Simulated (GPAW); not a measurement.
# ZrC (Fm-3m) in GPAW: notebook, part 2 of 2

GPAW 26.7.0.

### Step 4. Equation of state, C09-vdW

run.py reads:

```python
from ase import Atoms
from ase.eos import EquationOfState
from ase.io import Trajectory
from ase.units import GPa
from gpaw import GPAW, PW

atoms = Atoms(['Zr', 'C'],
              cell=[[0.0, 2.365, 2.365],
                    [2.365, 0.0, 2.365],
                    [2.365, 2.365, 0.0]],
              scaled_positions=[[0.5, 0.5, 0.5],
                                [0.0, 0.0, 0.0]],
              pbc=True)

traj = Trajectory('eos.traj', 'w')
volumes, energies = [], []
for x in [0.94, 0.96, 0.98, 1.0, 1.02, 1.04, 1.06]:
    a = atoms.copy()
    a.set_cell(atoms.cell * x**(1 / 3), scale_atoms=True)
    calc = GPAW(mode=PW(800),
                xc={'name': 'C09-vdW', 'backend': 'libvdwxc'},
                kpts={'size': (8, 8, 8), 'gamma': True},
                occupations={'name': 'fermi-dirac', 'width': 0.05},
                nbands=18,
                convergence={'density': 1e-05, 'energy': 1e-05},
                maxiter=150,
                txt=f'eos-{x:.2f}.txt')
    a.calc = calc
    energies.append(a.get_potential_energy(force_consistent=True))
    volumes.append(a.get_volume())
    calc.write(f'eos-{x:.2f}.gpw')
    traj.write(a)
    print(f'{x:.2f} {volumes[-1]:10.4f} A^3 {energies[-1]:14.6f} eV', flush=True)

v0, e0, B = EquationOfState(volumes, energies, eos='birchmurnaghan').fit()
print(f'V0 = {v0:.4f} A^3, E0 = {e0:.6f} eV, B0 = {B / GPa:.2f} GPa')
```

Potentials or basis: GPAW PAW data sets (gpaw-data 1.2.1), pw.

The run is started by

```sh
> OMP_NUM_THREADS=1 python run.py
```

What it wrote:

```text
__  _  _
 | _ |_)|_||  |
 |__||  | ||/\| - 26.7.0

Input parameters:
  mode=PW(ecut=800.0),
  convergence={'density': 1e-05, 'energy': 1e-05},
  kpts=MonkhorstPack(size=(8, 8, 8), gamma=True),
  maxiter=150,
  nbands=18,
  occupations=Occupations(name='fermi-dirac', width=0.05),
  xc=XC(name='C09-vdW', backend='libvdwxc')

Diagonalizing LCAO Hamiltonian
Converting LCAO to pw mode

               Zr

       C

Atoms  # Å, Bohr magnetons
|   | symbol |        x |        y |        z |    initial magnetic moments |
|---|--------|----------|----------|----------|-----------------------------|
| 0 |     Zr | 2.316721 | 2.316721 | 2.316721 | ( 0.0000,  0.0000,  0.0000) |
| 1 |      C | 0.000000 | 0.000000 | 0.000000 | ( 0.0000,  0.0000,  0.0000) |

Unit cell  # Å
| periodic |        x |        y |        z |  lengths |    angles |
|----------|----------|----------|----------|----------|-----------|
|      yes | 0.000000 | 2.316721 | 2.316721 | 3.276338 | 60.000000 |
|      yes | 2.316721 | 0.000000 | 2.316721 | 3.276338 | 60.000000 |
|      yes | 2.316721 | 2.316721 | 0.000000 | 3.276338 | 60.000000 |

Number of symmetries: 48
Symmetry operations  # r_c * U_cc + t_c -> r_c
|    | kind |            matrix            |
|----|------|------------------------------|
|  0 |  σ   |  1, 0, 0,  1, 0,-1,  1,-1, 0 |
|  1 |  C2  |  1, 0, 0,  1,-1, 0,  1, 0,-1 |
|  2 |  E   |  1, 0, 0,  0, 1, 0,  0, 0, 1 |
|  3 |  σ   |  1, 0, 0,  0, 0, 1,  0, 1, 0 |
|  4 |  C4  |  1, 0,-1,  1, 0, 0,  1,-1, 0 |
|  5 |  S6  |  1, 0,-1,  1,-1, 0,  1, 0, 0 |
|  6 |  σ   |  1, 0,-1,  0, 1,-1,  0, 0,-1 |
|  7 |  C3  |  1, 0,-1,  0, 0,-1,  0, 1,-1 |
|  8 |  S6  |  1,-1, 0,  1, 0, 0,  1, 0,-1 |
|  9 |  C4  |  1,-1, 0,  1, 0,-1,  1, 0, 0 |
| 10 |  C3  |  1,-1, 0,  0,-1, 1,  0,-1, 0 |
| 11 |  σ   |  1,-1, 0,  0,-1, 0,  0,-1, 1 |
| 12 |  σ   |  0, 1, 0,  1, 0, 0,  0, 0, 1 |
| 13 |  C4  |  0, 1, 0,  0, 1,-1, -1, 1, 0 |
| 14 |  C3  |  0, 1, 0,  0, 0, 1,  1, 0, 0 |
| 15 |  S6  |  0, 1, 0, -1, 1, 0,  0, 1,-1 |
| 16 |  C2  |  0, 1,-1,  1, 0,-1,  0, 0,-1 |
| 17 |  σ   |  0, 1,-1,  0, 1, 0, -1, 1, 0 |
| 18 |  S4  |  0, 1,-1,  0, 0,-1,  1, 0,-1 |
| 19 |  C4  |  0, 1,-1, -1, 1, 0,  0, 1, 0 |
| 20 |  C3  |  0, 0, 1,  1, 0, 0,  0, 1, 0 |
| 21 |  σ   |  0, 0, 1,  0, 1, 0,  1, 0, 0 |
| 22 |  S6  |  0, 0, 1,  0,-1, 1, -1, 0, 1 |
| 23 |  C4  |  0, 0, 1, -1, 0, 1,  0,-1, 1 |
| 24 |  S4  |  0, 0,-1,  1, 0,-1,  0, 1,-1 |
| 25 |  C3  |  0, 0,-1,  0, 1,-1,  1, 0,-1 |
| 26 |  C2  |  0, 0,-1,  0,-1, 0, -1, 0, 0 |
| 27 |  S6  |  0, 0,-1, -1, 0, 0,  0,-1, 0 |
| 28 |  S4  |  0,-1, 1,  1,-1, 0,  0,-1, 0 |
| 29 |  C4  |  0,-1, 1,  0, 0, 1, -1, 0, 1 |
| 30 |  C2  |  0,-1, 1,  0,-1, 0,  1,-1, 0 |
| 31 |  σ   |  0,-1, 1, -1, 0, 1,  0, 0, 1 |
| 32 |  C3  |  0,-1, 0,  1,-1, 0,  0,-1, 1 |
[... 99 lines left out ...]
      filter: 1.14  # [Å]
      core: 1.14  # [Å]
    projectors
    | kind |    occ | energy [eV] | rcut [Å] |
    |------|--------|-------------|----------|
    |   2s |  2.000 |     -13.751 |    0.635 |
    |   2p |  2.000 |      -5.284 |    0.635 |
    |    s |        |      13.461 |    0.635 |
    |    p |        |      21.927 |    0.635 |
    |    d |        |       0.000 |    0.635 |

    Using partial waves for C as LCAO basis

Reference energy: -98921.199351  # eV

eigensolver:
  PPCG
  Converge bands: occupied
  niter=2

density mixing:
  MSR1-Mixer
  Pratt-step length: 0.05
  Maximum mixing coefficient: 0.75
  Old densities: 10
  SVD Regularization: 0.005
  Good broyden scale: 1.0
  Trust region scale: 1.0
  Backstep threshold: 4.0
  History deletion threshold: 6.0
  Fourier metric: weight=20.0, sigma=0.015

occupation numbers:
  Fermi-Dirac:
    width: 0.0500  # eV

poisson solver:
  ecut: 6400.0  # eV

xc functional:
  name: vdW-C09 with libvdwxc
  Mode: serial
  Semilocal: GGA_X_C09X+LDA_C_PW with 2 nearest neighbor stencil
  Corresponding non-local functional: vdW-DF
  Local blocksize: 48 x 48 x 48
  PAW datasets: PBE

convergence criteria:
- Maximum integral of absolute [dens]ity change: 1e-05 electrons / valence electron
- Maximum [total energy] change in last 3 cyles: 1e-05 eV / valence electron
- Maximum integral of absolute [eigenst]ate change: 4e-08 eV^2 / valence electron
maximum number of iterations: 150

SCF iterations
|iter     | |      energy | eigst |  dens |
|---------|-|-------------|-------|-------|
|iter:   1| |   19.958141 | -0.07 |       |
|iter:   2| |   20.524195 | -1.79 | -0.82 |
|iter:   3| |   21.698824 | -1.18 | -0.89 |
|iter:   4| |   21.690226 | -3.20 | -1.62 |
|iter:   5| |   21.683452 | -3.23 | -1.82 |
|iter:   6| |   21.683493 | -5.16 | -3.12 |
|iter:   7| |   21.683494c| -6.49 | -3.68 |
|iter:   8| |   21.683493c| -7.49c| -4.11 |
|iter:   9| |   21.683493c| -8.63c| -5.39c|

Converged in 9 steps
Energy contributions relative to reference atoms: (reference = -98921.199351)

Energy contributions:
  Kinetic:          21.380982
  Coulomb:         -22.111914
  Zero:              0.313242
  External:          0.000000
  Xc:               22.102605
  Entropy:          -0.002843
  Spinorbit:         0.000000
  ----------------------------
  Free energy:      21.682071
  Extrapolated:     21.683493

dipole moment: (-9.210814, -9.210814, -9.210814)  # |e|*Ang

Fermi level: 10.869
Eigenvalues  # (at kpt = [0.000, 0.000, 0.000])
| band index |      eig [eV] | occ [0-2] |
|------------|---------------|-----------|
|          0 |       -36.995 |     2.000 |
|          1 |       -14.737 |     2.000 |
|          2 |       -14.737 |     2.000 |
|          3 |       -14.737 |     2.000 |
|          4 |        -0.494 |     2.000 |
|          5 |        11.868 |     0.000 |
|          6 |        11.868 |     0.000 |
|          7 |        11.868 |     0.000 |
|          8 |        12.004 |     0.000 |
|          9 |        12.004 |     0.000 |
|         10 |        12.004 |     0.000 |
|         11 |        13.856 |     0.000 |
|         12 |        13.856 |     0.000 |
|        ... |               |           |
|         17 |        34.073 |     0.000 |

No gap
No difference between direct/indirect transitions
# Writing to eos-0.94.gpw (mode='')
```

stdout:

```text
0.94    24.8686 A^3      21.682071 eV
0.96    25.3977 A^3      21.666145 eV
0.98    25.9268 A^3      21.666905 eV
1.00    26.4560 A^3      21.682713 eV
1.02    26.9851 A^3      21.712110 eV
1.04    27.5142 A^3      21.753770 eV
1.06    28.0433 A^3      21.806401 eV
V0 = 25.6344 A^3, E0 = 21.664516 eV, B0 = 233.72 GPa
```

eos-0.96.txt:

```text
SCF iterations
|iter     | |      energy | eigst |  dens |
|---------|-|-------------|-------|-------|
|iter:   1| |   19.946489 | -0.08 |       |
|iter:   2| |   20.516672 | -1.78 | -0.82 |
|iter:   3| |   21.682458 | -1.19 | -0.89 |
|iter:   4| |   21.674228 | -3.15 | -1.61 |
[... 29 lines left out ...]
|          2 |       -15.100 |     2.000 |
|          3 |       -15.100 |     2.000 |
|          4 |        -0.691 |     2.000 |
|          5 |        11.594 |     0.000 |
|          6 |        11.594 |     0.000 |
|          7 |        11.594 |     0.000 |
|          8 |        11.730 |     0.000 |
|          9 |        11.730 |     0.000 |
|         10 |        11.730 |     0.000 |
|         11 |        13.526 |     0.000 |
|         12 |        13.526 |     0.000 |
|        ... |               |           |
|         17 |        33.413 |     0.000 |

No gap
No difference between direct/indirect transitions
# Writing to eos-0.96.gpw (mode='')
```

What came out:

- Equilibrium volume: 12.82 Å³/atom
- Bulk modulus: 234 GPa
- Pressure derivative of the bulk modulus: 4.0

Energy against volume, from the lowest point:
```csv
volume (Å³/atom),energy (meV/atom)
12.434,7.96
12.699,0.00
12.963,0.38
13.228,8.28
13.493,22.98
13.757,43.81
14.022,70.13
```

Caveat: the PAW data sets were made with another functional, which shifts forces and pressure a little.

### Step 5. Summary

```csv
task,level,potentials or basis,spin,band path,band points,spin axis theta (degrees),spin axis phi (degrees),soc after scf,V0 of scaled cells (Å³/atom),B0 (GPa)
equation of state,PBEsol+D4,"PAW data sets generated in the run's folder for this functional, pw",off,-,-,-,-,-,12.58,240
band structure,PBEsol,"PAW data sets generated in the run's folder for this functional, pw","SOC, no magnetisation","GXWKGLUWLK,UX",60,54.7,45,second variation,-,-
equation of state,C09-vdW,"GPAW PAW data sets (gpaw-data 1.2.1), pw",off,-,-,-,-,-,12.82,234
```

Alike in all rows: cell as given; k mesh 8 × 8 × 8; cutoff (eV) 800; smearing fermi-dirac 0.05 eV.

Caveats: spin-orbit coupling was added after a scalar SCF, so levels and gaps hold it while energy, forces, pressure and moments don't (some runs); this program's spin-orbit splittings come out too wide for heavy elements (some runs); the PAW data sets were made with another functional, which shifts forces and pressure a little (some runs).

Absolute energies hang on the potentials; compare differences alone.
